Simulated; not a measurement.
**NiCl2 (R-3m): equation of state**

The task here is to estimate one member of a computed series from the others.

The COD entry's cell or inner coordinates are ideal or old and differ from later refinements, so a difference from it is no clean test against experiment.

Program: an electronic-structure code. Level of theory: DFT PBE+U (U_eff = 6.2 eV on Ni 3d), scalar-relativistic, plane waves, PAW. These are calculated values, not measurements.

The runs add the D3(BJ) dispersion term to the functional named.

### The system as given

It takes space group R-3m (No. 166, trigonal). The conventional cell has a = 3.498 Å, b = 3.498 Å, c = 17.416 Å, α = 90.00°, β = 90.00°, γ = 120.00°. Ni (site symmetry -3m) has 6 Cl at 2.43 Å as nearest neighbours. Cl (site symmetry 3m) has 3 Ni at 2.43 Å as nearest neighbours.

As a file:

```cif
data_structure
_symmetry_space_group_name_H-M 'R-3m:H'
_symmetry_Int_Tables_number 166
_cell_length_a 3.4983
_cell_length_b 3.4983
_cell_length_c 17.4161
_cell_angle_alpha 90.000
_cell_angle_beta 90.000
_cell_angle_gamma 120.000
_cell_volume 184.58
loop_
_atom_site_label
_atom_site_type_symbol
_atom_site_symmetry_multiplicity
_atom_site_Wyckoff_symbol
_atom_site_fract_x
_atom_site_fract_y
_atom_site_fract_z
_atom_site_occupancy
Ni1 Ni 3 a 0.00000 0.00000 0.00000 1
Cl1 Cl 6 c 0.33333 0.66667 0.92294 1
```

An earlier run at PBE+U (U_eff = 6.2 eV on Ni 3d) left this cell at 20.509 Å³/atom and 0.00 GPa (8×8×8 mesh). The large moments point both ways and cancel.

Volume factors to run: 0.980, 1.020, 0.960, 1.040.

Set-up of the first run:

input.yaml reads:

```yaml
crystal:
  lattice:
    - [1.7373959372, -1.0030860117, 11.5327904372]
    - [0.0, 2.0061720245, 11.5327904372]
    - [-1.7373959372, -1.0030860117, 11.5327904372]
  atoms:
    - { symbol: Ni, position: [0.0, 0.0, 0.0], spin: 1.86 }
    - { symbol: Cl, position: [0.1281348437, 0.1281348437, 0.1281348437] }
    - { symbol: Cl, position: [0.3718651565, 0.3718651565, 0.3718651565] }
    - { symbol: Ni, position: [0.5, 0.5, 0.5], spin: -1.86 }
    - { symbol: Cl, position: [0.6281348435, 0.6281348435, 0.6281348435] }
    - { symbol: Cl, position: [0.8718651563, 0.8718651563, 0.8718651563] }
basis:
  ecutwfc: 420
  ecutrho_ratio: 4
kpoints:
  mp_grid: { grid: [8, 8, 8] }
hamiltonian:
  xc: pbe
  hubbard:
    sites:
      - { species: Ni, l: d, u_eff: 6.2, starting_ns: start.occupation_matrices }
    ns_hold: { iters: 6 }
  dispersion: d3bj
scf:
  occupations: { method: gaussian, width: 0.05 }
  lower_state_search: "off"
output:
  forces: true
  stress: true
  eigenvalues: true
  populations: true
magnetization:
  spin_polarized: true
relax:
  f_tol: 0.01
  max_steps: 40
  cell: { stress_tol: 0.1, fix: [volume] }
```

The open shells start from the occupation matrices of the run at the neighbouring geometry (file start.occupation_matrices).

Command:

```sh
$ dft run input.yaml --threads 4 --pin off --max-ram 10240MiB --backend cpu --events-out ev --progress --plain --runs-dir out
```

Steps of the session up to this table: Scaling the volume by 0.980; Volume × 1.020; Volume × 0.960; At 1.040 of the relaxed volume.

One table of the session follows, with a row left open; its other results are not shown here.

| volume (Å³/atom) | energy (meV/atom) | pressure (GPa) | gap (eV) |
| --- | --- | --- | --- |
| 19.689 | 2.44 | 1.04 | 3.13 |
| 20.099 | ? | ? | ? |
| 20.509 | 0.00 | 0.00 | 3.14 |
| 20.919 | 0.48 | -0.37 | 3.15 |
| 21.329 | 1.75 | -0.62 | 3.16 |

Estimate the missing values for volume (Å³/atom) = 20.099.

Worked estimate for «energy (meV/atom)». A straight line through the neighbours (19.689, 2.44) and (20.509, 0.00) gives 2.44 + (0.00 − 2.44) × (20.099 − 19.689) / (20.509 − 19.689) = 1.22; a parabola fitted to 3 rows on both sides gives 0.65.

**Answer.** energy (meV/atom): 0.56; pressure (GPa): 0.46; gap (eV): 3.14. In «energy (meV/atom)» the line misses by +0.66 and the parabola by +0.09.

volume (Å³/atom), energy (meV/atom) and a bar:
```
    19.69        2.4 ##############################
    20.10        0.6 #######
    20.51        0.0 
    20.92        0.5 ######
    21.33        1.7 #####################
```

Limits of these values: Warnings in the runs' records: anti translation declined, relaxed geometry near dispersion switch.

Cost: 5 of the runs behind this (inputs of 6 atoms) took 37 to 48 s of wall time each (median 46 s), on 4 threads of Intel Xeon Platinum 8488C (Sapphire Rapids). The hosts were shared, so the times are rough. The program was a development build.
